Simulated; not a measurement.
The system is GdAlO3.

```
Gd Al O
1.0
     3.73533    0.00000    0.00000
     0.00000    3.73533    0.00000
     0.00000    0.00000    3.73533
Gd Al O
1 1 3
Direct
  0.00000 0.00000 0.00000
  0.50000 0.50000 0.50000
  0.50000 0.50000 0.00000
  0.50000 0.00000 0.50000
  0.00000 0.50000 0.50000
```

The cell comes from a database or a generator and needn't be the stable form of this composition.

Alike in all runs: program unnamed; functional PBEsol; potentials or basis built-in PAW; cutoff 420 eV (not typed: the program's choice for these potentials); k mesh 7 × 7 × 7; occupations fermi-dirac, width 0.05 eV.

Starts and where they ended:

| start | free energy over the lowest (meV/atom) | net moment (μB) | site or absolute moments (μB) | gap |
| --- | --- | --- | --- | --- |
| no spin polarisation | 1587.9 | - | - | none (metal or under the smearing width) |
| collinear spin, ferromagnetic start of up to 7 μB | 0.0 | 7.00 | Gd +6.88; Al -0.00; O +0.01 | 1.92 eV |
| collinear spin, random start of up to 2.12 μB | 0.0 | -7.00 | Gd -6.88; Al +0.00; O -0.01 | 1.92 eV |
| collinear spin, ferromagnetic start of up to 8.5 μB | 0.0 | 7.00 | Gd +6.88; Al -0.00; O +0.01 | 1.92 eV |

Allowing spin polarisation gains 1588 meV/atom. A still lower state may exist.

Caveats: without U or exact exchange the f levels are misplaced, which can close gaps and shift moments and volumes; odd divisions of the mesh miss points on the zone boundary, where band edges often lie, so the gap on the mesh can be too wide (some runs); spin-orbit coupling is left out, which moves the levels of the heavy elements (some runs); a cell with one magnetic atom can't hold antiferromagnetic order, which such compounds often take (some runs); an odd number of electrons without spin polarisation forces a metal (some runs); a magnetic or distorted state may lie lower (some runs).

Timing: 4 timed runs behind this (PBEsol single point; inputs of 5 atoms) took 1 to 3.2 s of wall time each, on 2 threads of Arm Neoverse V2. Launch command: `dft run input.yaml --threads 2 --pin off --max-ram 5632MiB --backend cpu --events-out ev --progress --plain --runs-dir out`. The hosts were shared, so the times are rough. The program was a development build.
